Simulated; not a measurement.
## TaSeS: equation of state with PBEsol

The system is TaSeS.

```
Ta Se S
1.0
     3.43333    0.00000    0.00000
    -1.71666    2.97335    0.00000
     0.00000    0.00000    6.39995
Ta Se S
1 1 1
Cartesian
  0.0000 0.0000 0.0678
  1.7167 0.9911 4.7610
  0.0000 1.9822 1.5712
```

The cell comes from a database or a generator and needn't be the stable form of this composition.

* Program: an electronic-structure code
* Task: equation of state
* Functional: PBEsol
* Potentials or basis: all-electron LAPW, scalar-relativistic
* Basis error allowed: 0.001 eV/atom
* k mesh: 9 × 9 × 4
* Occupations: fermi-dirac, width 0.05 eV
* Spin: no spin polarisation

```
Equilibrium volume                        : 20.94 Å³/atom
Bulk modulus at fixed shape and positions : 121 GPa
Pressure derivative of the bulk modulus   : 4.2
```

Energy against volume, from the lowest point:
```
volume (Å³/atom)  energy (meV/atom)
          20.471               4.14
          20.907               0.00
          21.342               2.74
          21.778              11.65
          22.213              26.12
          22.649              45.57
          23.085              69.49
```

All runs of the series together: 3.3 min on 2 threads of Arm Neoverse V2, with other jobs on the host.

Caveat: the cell was scaled at fixed shape and fractional positions, which overstates the stiffness of a crystal with free parameters, most of all of layers and chains; this functional lacks dispersion, which binds the layers, so the pressure and a relaxed spacing across them are unreliable. The run has no spin-orbit coupling, so splittings on Ta are missing.
